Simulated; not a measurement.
System: FeSe2 (parent space group No. 58, strained and rattled), 6 atoms in the cell.

These are results of PBE, all-electron LAPW, point nucleus (development build), not measurements.

k-mesh 3×3×2 Γ-centred; Fermi–Dirac smearing of 0.15 eV; starting moments Fe1 4, Fe2 4 μB.

```
Fe Se
1.0
     0.00222   -0.01389    3.62319
     4.74006   -0.01204    0.00298
    -0.01436    5.67030   -0.02221
Fe Se
2 4
Direct
  0.39799 0.39765 0.54301
  0.89251 0.88691 0.06360
  0.44119 0.59882 0.90790
  0.90259 0.67920 0.41996
  0.39094 0.17794 0.17799
  0.91744 0.11030 0.67651
```

Forces on the other atoms:

```tsv
atom	Fx (eV/Å)	Fy (eV/Å)	Fz (eV/Å)
Se3	0.585	0.844	-1.222
Se4	-0.337	-0.089	-0.071
Se5	-0.428	0.096	0.229
Se6	-0.028	0.431	-0.481
```

What forces (eV/Å) act on Fe1 and Fe2, and what is the pressure?

Fe1: (-0.262, 0.215, 0.659); Fe2: (0.469, -1.498, 0.887). The pressure is 4.72 GPa.

All starting moments vanished in the run, so it ended non-magnetic; a magnetic state may lie lower. The k-mesh is coarse, so these values belong to this mesh and can lie far from the converged ones.
